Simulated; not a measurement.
The system is Hg.

```
Hg
1.0
     1.65783    0.95715    2.14081
    -1.65783    0.95715    2.14081
     0.00000   -1.91430    2.14081
Hg
1
Direct
  0.00000 0.00000 0.00000
```

The cell isn't the ideal one: volume scaled by 0.88.

| Quantity | Value |
| --- | --- |
| Program | unnamed code |
| Task | relaxation of cell and atoms |
| Functional | r2SCAN |
| Potentials or basis | all-electron LAPW, scalar-relativistic |
| Basis error allowed | 0.002 eV/atom |
| k mesh | 10 × 10 × 10 |
| Occupations | fermi-dirac, width 0.1 eV |
| Spin | collinear spin, random start |
| Starting moments | [-0.6] μB |

At the start: volume 20.38 Å³/atom.

Task: Where does the relaxation end?

Result: Over 17 steps the energy falls by 213.5 meV/atom and the volume is 27.43 Å³/atom (+34.6 %); space group Pm-3m (No. 221, to 0.05 Å); moment 0.00 μB per cell.

The path:
```csv
step,energy change (eV),largest force (eV/Å),volume (Å³)
1,0.0000,0.0000,20.38
2,-0.1633,0.0000,23.28
3,-0.1894,0.0000,24.71
4,-0.1970,0.0000,25.48
5,-0.2002,0.0000,26.21
6,-0.2016,0.0000,26.72
7,-0.2026,0.0000,26.67
8,-0.2051,0.0000,27.05
9,-0.2108,0.0000,27.46
10,-0.2118,0.0000,27.51
11,-0.2118,0.0000,27.44
12,-0.2119,0.0000,27.38
13,-0.2121,0.0000,27.37
14,-0.2126,0.0000,27.36
15,-0.2128,0.0000,27.31
16,-0.2128,0.0000,27.43
17,-0.2135,0.0000,27.43
```

Final structure:
```xyz
1
Lattice="2.1263 1.2276 1.7511 -2.1263 1.2276 1.7511 0.0000 -2.4553 1.7511" Properties=species:S:1:pos:R:3 pbc="T T T"
Hg    0.0000    0.0000    0.0000
```

Caveat: the starting moments weren't kept.

Time and hardware: the r2SCAN cell relaxation behind this took 6.9 min on one thread of AMD EPYC 7R43 (Zen 3), with a peak memory of 0.59 GiB. Command: `dft run input.yaml --threads 1 --pin off --max-ram 2560MiB --backend cpu --events-out ev --progress --plain --runs-dir out`. The host was shared, and the program was a development build.
